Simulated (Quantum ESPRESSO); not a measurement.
# TiH2 (I4/mmm) in Quantum ESPRESSO: equation of state, part 2 of 2

Quantum ESPRESSO 7.5. The steps go on from the part before.

## 4. Single point, PBE, 7.11 Å³/atom

Contents of pw.in:

```
&CONTROL
  calculation = 'scf'
  prefix = 'pwscf'
  outdir = './tmp'
  pseudo_dir = './pseudo'
  tprnfor = .true.
  tstress = .true.
  disk_io = 'nowf'
/
&SYSTEM
  ibrav = 0
  nat = 3
  ntyp = 2
  ecutwfc = 60
  ecutrho = 480
  nbnd = 13
  occupations = 'smearing'
  smearing = 'fd'
  degauss = 0.00367493
/
&ELECTRONS
  conv_thr = 6d-10
  electron_maxstep = 120
  mixing_beta = 0.5
/
ATOMIC_SPECIES
Ti    47.8670 ti_pbe_v1.4.uspp.F.UPF
H      1.0080 H.pbe-rrkjus_psl.1.0.0.UPF
CELL_PARAMETERS angstrom
  -1.5857849120    1.5857849120    2.1191807766
   1.5857849120   -1.5857849120    2.1191807766
   1.5857849120    1.5857849120   -2.1191807766
ATOMIC_POSITIONS crystal
Ti     0.0000000000    0.0000000000    0.0000000000
H      0.2500000000    0.7500000000    0.5000000000
H      0.7500000000    0.2500000000    0.5000000000
K_POINTS automatic
12 12 12 0 0 0
```

Potentials or basis: SSSP 1.3 efficiency PBE.

Run with:

```console
$ OMP_NUM_THREADS=1 pw.x -in pw.in > pw.out
```

pw.out:

```text
This program is part of the open-source Quantum ESPRESSO suite
     for quantum simulation of materials; please cite
[... 6 lines left out ...]
     using ibrav=0 with symmetry is DISCOURAGED, use correct ibrav instead

     Subspace diagonalization in iterative solution of the eigenvalue problem:
     a serial algorithm will be used

     G-vector sticks info
     --------------------
     sticks:   dense  smooth     PW     G-vecs:    dense   smooth      PW
     Sum        1303     651    237                25571     9055    2029

     Using Slab Decomposition

     bravais-lattice index     =            0
     lattice parameter (alat)  =       5.8308  a.u.
     unit-cell volume          =     143.8511 (a.u.)^3
     number of atoms/cell      =            3
     number of atomic types    =            2
     number of electrons       =        14.00
     number of Kohn-Sham states=           13
     kinetic-energy cutoff     =      60.0000  Ry
     charge density cutoff     =     480.0000  Ry
     scf convergence threshold =      6.0E-10
     mixing beta               =       0.5000
     number of iterations used =            8  plain     mixing
     Exchange-correlation= PBE
                           (   1   4   3   4   0   0   0)

     celldm(1)=   5.830764  celldm(2)=   0.000000  celldm(3)=   0.000000
     celldm(4)=   0.000000  celldm(5)=   0.000000  celldm(6)=   0.000000

     crystal axes: (cart. coord. in units of alat)
               a(1) = (  -0.513946   0.513946   0.686818 )
               a(2) = (   0.513946  -0.513946   0.686818 )
               a(3) = (   0.513946   0.513946  -0.686818 )

     reciprocal axes: (cart. coord. in units 2 pi/alat)
               b(1) = (  0.000000  0.972864  0.727995 )
               b(2) = (  0.972864  0.000000  0.727995 )
               b(3) = (  0.972864  0.972864  0.000000 )

     PseudoPot. # 1 for Ti read from file:
     ti_pbe_v1.4.uspp.F.UPF
     Pseudo is Ultrasoft + core correction, Zval = 12.0
     Generated by new atomic code, or converted to UPF format
     Using radial grid of  851 points,  6 beta functions with:
                l(1) =   0
                l(2) =   0
                l(3) =   1
                l(4) =   1
                l(5) =   2
                l(6) =   2
     Q(r) pseudized with  6 coefficients,  rinner =    1.000   1.000   1.000
                                                       1.000   1.000

     PseudoPot. # 2 for H  read from file:
     H.pbe-rrkjus_psl.1.0.0.UPF
     Pseudo is Ultrasoft, Zval =  1.0
     Generated using "atomic" code by A. Dal Corso  v.5.1
     Using radial grid of  929 points,  2 beta functions with:
                l(1) =   0
                l(2) =   0
     Q(r) pseudized with 0 coefficients

     atomic species   valence    mass     pseudopotential
     Ti               12.00    47.86700     Ti( 1.00)
     H                 1.00     1.00800     H ( 1.00)

     16 Sym. Ops., with inversion, found

   Cartesian axes

     site n.     atom                  positions (alat units)
         1        Ti     tau(   1) = (   0.0000000   0.0000000   0.0000000  )
         2        H      tau(   2) = (   0.5139463  -0.0000000   0.3434088  )
         3        H      tau(   3) = (  -0.0000000   0.5139463   0.3434088  )

     number of k points=   163  Fermi-Dirac smearing, width (Ry)=  0.0037

     Number of k-points >= 100: set verbosity='high' to print them.

     Dense  grid:    25571 G-vectors     FFT dimensions: (  45,  45,  45)

     Smooth grid:     9055 G-vectors     FFT dimensions: (  30,  30,  30)

     Check: negative core charge=   -0.000009

     Initial potential from superposition of free atoms

     starting charge      12.9999, renormalised to      14.0000

     negative rho (up, down):  1.619E-03 0.000E+00
     Starting wfcs are   12 randomized atomic wfcs +    1 random wfcs

     Self-consistent Calculation

     iteration #  1     ecut=    60.00 Ry     beta= 0.50
     Davidson diagonalization with overlap
     ethr =  1.00E-02,  avg # of iterations =  4.0

     negative rho (up, down):  1.947E-03 0.000E+00

     total energy              =    -121.49557277 Ry
     estimated scf accuracy    <       0.67857209 Ry

     iteration #  2     ecut=    60.00 Ry     beta= 0.50
     Davidson diagonalization with overlap
     ethr =  4.85E-03,  avg # of iterations =  2.1

     negative rho (up, down):  1.257E-03 0.000E+00

     total energy              =    -121.68199003 Ry
     estimated scf accuracy    <       0.05195078 Ry

     iteration #  3     ecut=    60.00 Ry     beta= 0.50
     Davidson diagonalization with overlap
     ethr =  3.71E-04,  avg # of iterations =  1.7

     negative rho (up, down):  7.891E-04 0.000E+00

     total energy              =    -121.69321497 Ry
     estimated scf accuracy    <       0.00096367 Ry

     iteration #  4     ecut=    60.00 Ry     beta= 0.50
     Davidson diagonalization with overlap
     ethr =  6.88E-06,  avg # of iterations =  3.8

     negative rho (up, down):  7.327E-04 0.000E+00

     total energy              =    -121.69335076 Ry
     estimated scf accuracy    <       0.00008018 Ry

     iteration #  5     ecut=    60.00 Ry     beta= 0.50
     Davidson diagonalization with overlap
     ethr =  5.73E-07,  avg # of iterations =  2.1

     negative rho (up, down):  7.042E-04 0.000E+00

     total energy              =    -121.69337484 Ry
     estimated scf accuracy    <       0.00000733 Ry

     iteration #  6     ecut=    60.00 Ry     beta= 0.50
     Davidson diagonalization with overlap
     ethr =  5.24E-08,  avg # of iterations =  2.0

     negative rho (up, down):  7.047E-04 0.000E+00

     total energy              =    -121.69337663 Ry
     estimated scf accuracy    <       0.00000022 Ry

     iteration #  7     ecut=    60.00 Ry     beta= 0.50
     Davidson diagonalization with overlap
     ethr =  1.57E-09,  avg # of iterations =  2.0

     negative rho (up, down):  7.051E-04 0.000E+00

     total energy              =    -121.69337668 Ry
     estimated scf accuracy    <          1.2E-09 Ry

     iteration #  8     ecut=    60.00 Ry     beta= 0.50
     Davidson diagonalization with overlap
     ethr =  8.41E-12,  avg # of iterations =  2.3

     negative rho (up, down):  7.055E-04 0.000E+00

     total energy              =    -121.69337668 Ry
     estimated scf accuracy    <          1.2E-09 Ry

     iteration #  9     ecut=    60.00 Ry     beta= 0.50
     Davidson diagonalization with overlap
     ethr =  8.28E-12,  avg # of iterations =  1.6

     negative rho (up, down):  7.055E-04 0.000E+00

     End of self-consistent calculation

     Number of k-points >= 100: set verbosity='high' to print the bands.

     the Fermi energy is    12.2345 ev

!    total energy              =    -121.69337668 Ry
     estimated scf accuracy    <          9.2E-12 Ry
     smearing contrib. (-TS)   =      -0.00079664 Ry
     internal energy E=F+TS    =    -121.69258004 Ry

     The total energy is F=E-TS. E is the sum of the following terms:
     one-electron contribution =     -42.47095565 Ry
     hartree contribution      =      25.75899430 Ry
     xc contribution           =     -19.59865111 Ry
     ewald contribution        =     -85.38196758 Ry

     convergence has been achieved in   9 iterations

     negative rho (up, down):  7.055E-04 0.000E+00

     Forces acting on atoms (cartesian axes, Ry/au):

     atom    1 type  1   force =     0.00000000    0.00000000    0.00000000
     atom    2 type  2   force =    -0.00000000    0.00000000   -0.00000000
     atom    3 type  2   force =     0.00000000    0.00000000    0.00000000

     Total force =     0.000000     Total SCF correction =     0.000000

     Computing stress (Cartesian axis) and pressure

     negative rho (up, down):  7.055E-04 0.000E+00
          total   stress  (Ry/bohr**3)                   (kbar)     P=       17.98
   0.00013262   0.00000000  -0.00000000           19.51        0.00       -0.00
   0.00000000   0.00013262  -0.00000000            0.00       19.51       -0.00
   0.00000000  -0.00000000   0.00010141            0.00       -0.00       14.92

=------------------------------------------------------------------------------=
   JOB DONE.
=------------------------------------------------------------------------------=
```

Run time: 22 s. Hardware: 1 thread of Intel Xeon 6975P-C (Granite Rapids), shared host; peak memory 0.17 GiB.

Results:

```
Free energy            : -1655.7227 eV
Pressure               : 1.8 GPa
Band gap on the k mesh : none (metal or under the smearing width)
```

## 5. Single point, PBE, 7.25 Å³/atom

pw.in, as its differences from that of step 4:

```diff
@@ -29,5 +29,5 @@
 CELL_PARAMETERS angstrom
-  -1.5857849120    1.5857849120    2.1191807766
-   1.5857849120   -1.5857849120    2.1191807766
-   1.5857849120    1.5857849120   -2.1191807766
+  -1.5965000000    1.5965000000    2.1335000000
+   1.5965000000   -1.5965000000    2.1335000000
+   1.5965000000    1.5965000000   -2.1335000000
 ATOMIC_POSITIONS crystal
```

Run with:

```console
$ OMP_NUM_THREADS=1 pw.x -in pw.in > pw.out
```

It took 22 s on 1 thread of Intel Xeon 6975P-C (Granite Rapids), shared host; peak memory 0.17 GiB.

Results (log left out):

```yaml
Free_energy: -1655.7237 eV
Pressure: -1.1 GPa
Band_gap_on_the_k_mesh: none (metal or under the smearing width)
```

## 6. Single point, PBE, 7.40 Å³/atom

pw.in, as its differences from that of step 5:

```diff
@@ -29,5 +29,5 @@
 CELL_PARAMETERS angstrom
-  -1.5965000000    1.5965000000    2.1335000000
-   1.5965000000   -1.5965000000    2.1335000000
-   1.5965000000    1.5965000000   -2.1335000000
+  -1.6070731558    1.6070731558    2.1476295508
+   1.6070731558   -1.6070731558    2.1476295508
+   1.6070731558    1.6070731558   -2.1476295508
 ATOMIC_POSITIONS crystal
```

Potentials or basis: SSSP 1.3 efficiency PBE.

Run with:

```console
$ OMP_NUM_THREADS=1 pw.x -in pw.in > pw.out
```

Wall time 22 s (1 thread of Intel Xeon 6975P-C (Granite Rapids), shared host); peak memory 0.18 GiB.

The run converged. Its results:

```yaml
Free_energy: -1655.7173 eV
Pressure: -3.7 GPa
Band_gap_on_the_k_mesh: none (metal or under the smearing width)
```

## 7. Single point, PBE, 7.54 Å³/atom

pw.in, as its differences from that of step 6:

```diff
@@ -29,5 +29,5 @@
 CELL_PARAMETERS angstrom
-  -1.6070731558    1.6070731558    2.1476295508
-   1.6070731558   -1.6070731558    2.1476295508
-   1.6070731558    1.6070731558   -2.1476295508
+  -1.6175089882    1.6175089882    2.1615755881
+   1.6175089882   -1.6175089882    2.1615755881
+   1.6175089882    1.6175089882   -2.1615755881
 ATOMIC_POSITIONS crystal
```

Run with:

```console
$ OMP_NUM_THREADS=1 pw.x -in pw.in > pw.out
```

Wall time 20 s (1 thread of Intel Xeon 6975P-C (Granite Rapids), shared host); peak memory 0.18 GiB.

It converged, with:

| Quantity | Value |
| --- | --- |
| Free energy | -1655.7041 eV |
| Pressure | -6.1 GPa |
| Band gap on the k mesh | none (metal or under the smearing width) |

## 8. Single point, PBE, 7.69 Å³/atom

pw.in, as its differences from that of step 7:

```diff
@@ -29,5 +29,5 @@
 CELL_PARAMETERS angstrom
-  -1.6175089882    1.6175089882    2.1615755881
-   1.6175089882   -1.6175089882    2.1615755881
-   1.6175089882    1.6175089882   -2.1615755881
+  -1.6278118710    1.6278118710    2.1753439566
+   1.6278118710   -1.6278118710    2.1753439566
+   1.6278118710    1.6278118710   -2.1753439566
 ATOMIC_POSITIONS crystal
```

Run with:

```console
$ OMP_NUM_THREADS=1 pw.x -in pw.in > pw.out
```

Run time: 23 s. Hardware: 1 thread of Intel Xeon 6975P-C (Granite Rapids), shared host; peak memory 0.18 GiB.

It converged, with:

```yaml
Free_energy: -1655.6848 eV
Pressure: -8.2 GPa
Band_gap_on_the_k_mesh: none (metal or under the smearing width)
```

## 9. Equation of state, PBE

Potentials or basis: SSSP 1.3 efficiency PBE.

No new run: the results of the series are fitted here.

Results:

```yaml
Equilibrium_volume: 7.20 Å³/atom
Bulk_modulus_at_fixed_shape_and_positions: 141 GPa
Pressure_derivative_of_the_bulk_modulus: 3.9
```

Energy against volume, from the lowest point:
```
volume (Å³/atom)  energy (meV/atom)
           6.815               9.50
           6.961               3.40
           7.106               0.33
           7.251               0.00
           7.396               2.15
           7.541               6.55
           7.686              12.99
```

Caveat: the cell was scaled at fixed shape and fractional positions, which overstates the stiffness of a crystal with free parameters, most of all of layers and chains.
